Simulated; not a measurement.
**CdSe with Au replacing Cd: field gradients at two levels of theory**

Cell: a supercell of CdSe (wurtzite type, P6_3mc) built from an entry of the Crystallography Open Database (COD), with the ions relaxed around the defect (PBE).

```xyz
32
Lattice="8.6000 0.0000 0.0000 -4.3000 7.4478 0.0000 0.0000 0.0000 14.0400" Properties=species:S:1:pos:R:3 pbc="T T T"
Au    0.0000    2.4826    0.0447
Cd    0.0000    2.4826    7.0515
Cd   -2.1532    6.2046    0.0367
Cd   -2.1502    6.2064    7.0503
Cd    4.3000    2.4863    0.0367
Cd    4.3000    2.4828    7.0503
Cd    2.1532    6.2046    0.0367
Cd    2.1502    6.2064    7.0503
Cd    2.1439    1.2448    3.5489
Cd    2.1452    1.2441   10.5674
Cd    0.0000    4.9581    3.5489
Cd    0.0000    4.9597   10.5674
Cd    6.4561    1.2448    3.5489
Cd    6.4548    1.2441   10.5674
Cd    4.3000    4.9652    3.5480
Cd    4.3000    4.9652   10.5385
Se    0.0000    2.4826    2.6056
Se    0.0000    2.4826    9.6903
Se   -2.1491    6.2071    2.6614
Se   -2.1431    6.2105    9.6977
Se    4.3000    2.4815    2.6614
Se    4.3000    2.4747    9.6977
Se    2.1491    6.2071    2.6614
Se    2.1431    6.2105    9.6977
Se    2.1484    1.2422    6.1764
Se    2.0924    1.2746   13.2204
Se    0.0000    4.9634    6.1764
Se    0.0000    4.8987   13.2204
Se    6.4516    1.2422    6.1764
Se    6.5076    1.2746   13.2204
Se    4.3000    4.9652    6.1823
Se    4.3000    4.9652   13.1850
```

Sites (sets of like atoms) are named by element and the number of their first atom in this list.

First run. Computed with an electronic-structure code: DFT, PBE, plane waves and PAW, scalar-relativistic, 420 eV cutoff, Γ-centred 3×3×2 k-points, Fermi–Dirac smearing 0.01 eV, cell charge +1.

```csv
site,atom,V_zz (10²¹ V/m²),η
Au,1,-11.77,0.00
Cd3,3,-2.21,0.57
Cd4,4,0.77,0.45
Cd9,9,1.23,0.94
Cd10,10,1.25,0.12
Cd15,15,-0.43,0.00
Cd16,16,1.14,0.00
Se17,17,2.53,0.00
Se18,18,-0.66,0.00
Se19,19,-1.31,0.86
Se20,20,-1.08,0.17
Se25,25,1.89,0.33
Se26,26,13.26,0.47
Se32,32,-2.49,0.00
```

Second run. The same atoms and settings, except that the functional is r2SCAN and the cutoff is 500 eV.

(1) Given the first result, estimate the second.

Results:

(1) 

```tsv
site	atom	V_zz	η	change of V_zz
Au	1	-13.25	0.00	-1.48
Cd3	3	-2.38	0.53	-0.17
Cd4	4	0.84	0.42	+0.07
Cd9	9	1.34	0.94	+0.11
Cd10	10	1.42	0.11	+0.17
Cd15	15	-0.48	0.00	-0.05
Cd16	16	1.26	0.00	+0.12
Se17	17	2.75	0.00	+0.22
Se18	18	-0.82	0.00	-0.16
Se19	19	-1.36	0.91	-0.05
Se20	20	-1.12	0.25	-0.04
Se25	25	1.91	0.33	+0.02
Se26	26	14.83	0.44	+1.57
Se32	32	-2.59	0.00	-0.10
```

The largest change of V_zz is on Se26, from 13.26 to 14.83. In per cent, |V_zz| changes by +13 on Au, +8 on Cd, +4 to +12 on Se (all sites that start above 2). The table leaves out 2 of the 16 sites, with |V_zz| up to 1.46; their tensors move by 0.05 at most along any direction. The statements above cover all sites.

The run isn't spin-polarised, and a state with spin may lie lower. The defect repeats with the cell of 32 atoms, so it feels its images: sites between two images don't show the values beside a lone defect, and zeros or small values of η there can come from the images' arrangement. Cd and Se carry a gradient in the pure host already, so the values there aren't the defect's effect alone. The relaxation keeps the site symmetry 3m of the start, so the impurity can move only along its axis; a distortion that would localise the partly filled state isn't explored. A uniform background compensates the cell's charge. The defect cell has no gap above 0.1 eV on its mesh, so the values can hang on the smearing and the k-mesh. Spin–orbit coupling is left out, which by the program's warning shifts gradients at and beside heavy atoms such as Au by some per cent, and by up to a factor of two.
For the second run: With these PAW files V_zz is typically within 2 to 3 % of all-electron values, but misses above 10 % occur on Au.

Run times: of two timed runs behind this (inputs of 32 atoms), the shorter took 2.2 min of wall time and the longer 8.4 min, on 4 threads of Arm Neoverse V1 or Intel Xeon at 2.6 GHz (Ice Lake). Launch command: `dft run input.yaml --threads 4 --pin off --max-ram 8192MiB --backend cpu --events-out ev --progress --plain --runs-dir out`. The machines were shared, so the times are rough. The program was a development build.
